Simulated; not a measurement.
**Orbital character of the bands of ZnS**

```yaml
crystal:
  lattice:
    - [0.00000, 2.70465, 2.70465]
    - [2.70465, 0.00000, 2.70465]
    - [2.70465, 2.70465, 0.00000]
  atoms:
    - { symbol: Zn, position: [0.00000, 0.00000, 0.00000] }
    - { symbol: S, position: [0.75000, 0.75000, 0.75000] }
```

Atoms are numbered in the order listed.

Conventional cell: a = 5.409 Å, b = 5.409 Å, c = 5.409 Å, α = 90.00°, β = 90.00°, γ = 90.00°. Zn (atom 1) has 4 S at 2.34 Å as nearest neighbours. S (atom 2) has 4 Zn at 2.34 Å as nearest neighbours.

The cell is COD entry 9000107, as deposited and not checked against the literature; nothing was relaxed.

These are results of DFT, PBE, all-electron LAPW, scalar-relativistic, not measurements.

The runs use a Γ-centred 8×8×8 k mesh, Fermi–Dirac smearing of 0.01 eV, basis error target 0.25 meV/atom, no spin polarisation.

Weights are projections on a minimal set of Löwdin-orthogonalised atomic shells, summed over atoms of an element; the rest lies outside that basis, and weights on diffuse cation s shells are inflated where empty shells are missing from it. Energies are in eV from the valence-band top.

Points: Γ (0.000, 0.000, 0.000), U (-0.375, -0.375, 0.250).

```
           state                          character
    Γ, -13.12 eV              S 3s 64 %, Zn 4s 35 %
Γ, -6.32 eV (×3)               Zn 3d 90 %, S 3p 9 %
Γ, -5.83 eV (×2)                        Zn 3d 100 %
 Γ, 0.00 eV (×3)                                  ?
    U, -11.91 eV               S 3s 93 %, Zn 3d 5 %
     U, -6.24 eV                                  ?
     U, -6.04 eV               Zn 3d 94 %, S 3p 6 %
     U, -5.93 eV                                  ?
     U, -5.79 eV                        Zn 3d 100 %
     U, -5.48 eV                                  ?
     U, -4.60 eV  S 3p 57 %, Zn 4s 32 %, Zn 3d 10 %
     U, -3.09 eV               S 3p 86 %, Zn 3d 9 %
     U, -1.79 eV               S 3p 90 %, Zn 3d 6 %
```

Task: Give the missing entry: row "U, -5.48 eV", column "character".

Result: Zn 3d 93 %, S 3s 5 %.

Task: Fill in "character" for the row "Γ, 0.00 eV (×3)".

Result: S 3p 89 %, Zn 3d 10 %.

Task: Give the missing entry: row "U, -5.93 eV", column "character".

Result: Zn 3d 98 %.

Task: Give the missing entry: row "U, -6.24 eV", column "character".

Result: Zn 3d 83 %, S 3p 15 %.

The run behind this (2 atoms in its input) took 17 s of wall time on one thread (processor not recorded). Launch command: `dft run input.yaml --threads 1 --pin off --max-ram 2048MiB --backend cpu --events-out ev --progress --plain --runs-dir out`. The program was a development build.
